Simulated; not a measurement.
Input and command of a calculation (plane waves; scalar-relativistic PAW potentials unless the input names others):

```yaml
crystal:
  lattice:
    - [4.8876061683, 0.0, 0.0]
    - [0.0, 6.0422244931, 0.0]
    - [0.0, 0.0, 5.2612468425]
  atoms:
    - { symbol: Ag, position: [0.0, 0.7490262413, 0.3370509832] }
    - { symbol: Ag, position: [0.0, 0.2509737587, 0.3370509832] }
    - { symbol: Ag, position: [0.5, 0.2490262413, 0.6629490168] }
    - { symbol: Ag, position: [0.5, 0.7509737587, 0.6629490168] }
    - { symbol: Ag, position: [0.5, 0.0, 0.1741078579] }
    - { symbol: Ag, position: [0.0, 0.5, 0.8258921421] }
    - { symbol: Sn, position: [0.0, 0.0, 0.8329428221] }
    - { symbol: Sn, position: [0.5, 0.5, 0.1670571779] }
basis:
  ecutwfc: 420
kpoints:
  mp_grid: { grid: [1, 1, 1] }
hamiltonian:
  xc: pbe
scf:
  occupations: { method: gaussian, width: 0.1 }
  max_iter: 50
output:
  forces: true
  eigenvalues: true
  stress: true
```

```bash
dft run input.yaml --threads 2 --pin off --max-ram 5120MiB --backend cpu --events-out ev --progress --plain --runs-dir out
```

Abridged log:
```
Basis set: ecut = 420 eV, 3013 PW (Γ), exchange–correlation on 72×90×72 points (8 copies of the dense FFT grid, shifted against one another)
Bands: 86, of which v1, the nominal top of the filled ones, is band 71 counted from 1 (70 counted from 0)
Symmetry: 8 space group operations
k-points: 1
SCF iter   1: F=—  HF=-57586.799453 eV  |F-HF|=—  |Δ(HF+E_count)|=         —  Δρ=1.30e-2  dr2=3.78e-1  ethr=1.77e-3  ⟨swp⟩=7.0  Hψ=329  notcnv=0  defer=2
SCF iter   2: F=—  HF=-57586.733595 eV  |F-HF|=—  |Δ(HF+E_count)|=   6.59e-2  Δρ=7.03e-3  dr2=6.97e-2  ethr=2.66e-4  ⟨swp⟩=2.0  Hψ=102  notcnv=0  defer=5
SCF iter   3: F=—  HF=-57586.720983 eV  |F-HF|=—  |Δ(HF+E_count)|=   1.26e-2  Δρ=2.78e-3  dr2=1.52e-2  ethr=4.91e-5  ⟨swp⟩=2.0  Hψ=98  notcnv=0  defer=5
SCF iter   4: F=—  HF=-57586.719355 eV  |F-HF|=—  |Δ(HF+E_count)|=   1.63e-3  Δρ=8.92e-4  dr2=1.22e-3  ethr=1.07e-5  ⟨swp⟩=2.0  Hψ=118  notcnv=0  defer=1
automatic band count: iteration 4 solves 82 bands in place of 86: the levels show a gap, and the empty bands left out lie too high to hold charge; the band table lists the bands solved (type scf.n_extra_bands for more)
SCF iter   5: F=—  HF=-57586.719471 eV  |F-HF|=—  |Δ(HF+E_count)|=   1.16e-4  Δρ=1.96e-4  dr2=8.98e-5  ethr=8.56e-7  ⟨swp⟩=4.0  Hψ=146  notcnv=0  defer=5
automatic band count: iteration 5 solves 86 bands in place of 82: the levels no longer show a gap clear of their residuals, so the SCF keeps every band
SCF iter   6: F=—  HF=-57586.719289 eV  |F-HF|=—  |Δ(HF+E_count)|=   1.82e-4  Δρ=6.17e-5  dr2=4.67e-6  ethr=6.32e-8  ⟨swp⟩=3.0  Hψ=151  notcnv=0  defer=5
SCF iter   7: F=—  HF=-57586.719288 eV  |F-HF|=—  |Δ(HF+E_count)|=   5.46e-7  Δρ=2.48e-5  dr2=1.39e-6  ethr=3.29e-9  ⟨swp⟩=2.0  Hψ=145  notcnv=0  defer=5
SCF iter   8: F=-57586.719288 eV  HF=-57586.719288 eV  |F-HF|=1.31e-8  |Δ(HF+E_count)|=   1.45e-7  Δρ=4.01e-6  dr2=2.54e-8  ethr=7.04e-11  ⟨swp⟩=11.0  Hψ=460  notcnv=0
SCF 1 converged in 8 iterations: F = -57586.719288 eV  dr2 = 2.54e-8
SCF converged after 8 iterations
Free energy (F): -57586.719288 eV
Harris-Foulkes:  -57586.719288 eV  (|F-HF|=1.31e-8)
Internal energy: -57586.626836 eV  (E = F + TS)
E sigma→0 (E₀):  -57586.673062 eV
Entropy (-TS):   -0.092453 eV (-11.557 meV/atom)
Fermi energy:    15.826923 eV
--- Forces (eV/Å), atoms counted from 1 ---
  atom   1  Ag     0.00000000    -0.05605437     0.33072544
  atom   2  Ag     0.00000000     0.05605437     0.33072544
  atom   3  Ag     0.00000000    -0.05605437    -0.33072544
  atom   4  Ag     0.00000000     0.05605437    -0.33072544
  atom   5  Ag     0.00000000     0.00000000     0.85940064
  atom   6  Ag     0.00000000     0.00000000    -0.85940064
  atom   7  Sn     0.00000000     0.00000000     1.21668395
  atom   8  Sn     0.00000000     0.00000000    -1.21668395
--- Stress (GPa, compression-positive) ---
        6.632076       0.000000       0.000000
        0.000000       4.178440       0.000000
        0.000000       0.000000       6.633696
  P = ⅓ Tr σ = 5.8147 GPa (58.147 kbar)
```

Problem. What is wrong with this input?

Solution. The fault is one k-point for a small cell (kpoints.mp_grid.grid: [8, 6, 8] → [1, 1, 1], the first being the value of the sound run). Setting it back cures it. The run converged all the same, with an energy at zero smearing 659 meV/atom above the reference's, pressure 5.81 GPa, largest force 1.217 eV/Å, gap on the mesh 0.09 eV, so convergence alone doesn't show that an input is right. A reference run from the same start on usual settings converged with pressure -0.01 GPa, largest force 0.002 eV/Å, no gap on the mesh.

Time: 0.39 s on 2 threads of AMD EPYC 9R45 96-Core Processor (Zen 5) (shared host), peak memory 0.38 GiB.